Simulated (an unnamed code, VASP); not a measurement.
**SnS2 in VASP and in the unnamed code**

```xyz
6
Lattice="3.6646 0.0000 0.0000 -1.8323 3.1737 0.0000 0.0000 0.0000 23.4365" Properties=species:S:1:pos:R:3 pbc="T T T"
S     0.0000    0.0000    4.5000
S     1.8323    1.0579    7.4683
S     1.5269    1.5868   11.0083
S     3.3593    2.6447   13.9765
Sn    0.0000    2.1158    5.9841
Sn    1.5269    3.7026   12.4924
```

Alike in both runs: task single point; functional PBE; dispersion D3(BJ); k mesh 9 × 9 × 1; occupations gaussian, width 0.05 eV; no spin polarisation.

|  | VASP | unnamed code |
| --- | --- | --- |
| version | VASP 6.6.1 | unnamed code |
| potentials or method | VASP PAW PBE potentials, release 64 (S, Sn_d) | scalar-relativistic, plane waves, PAW |
| plane-wave cutoff (eV) | 520 | 420 |
| valence electrons in the cell | 52 | 52 |

|  | VASP | unnamed code | unnamed code less VASP |
| --- | --- | --- | --- |
| gap on the k mesh at the Fermi level (eV) | 1.52 | 1.52 | +0.001 |
| least direct gap on the mesh (eV) | 1.75 | 1.75 | +0.001 |
| rms of the force components (eV/Å) | 0.013 | 0.012 | -0.0011 |

Caveats: spin-orbit coupling is left out, which moves the levels of the heavy elements.
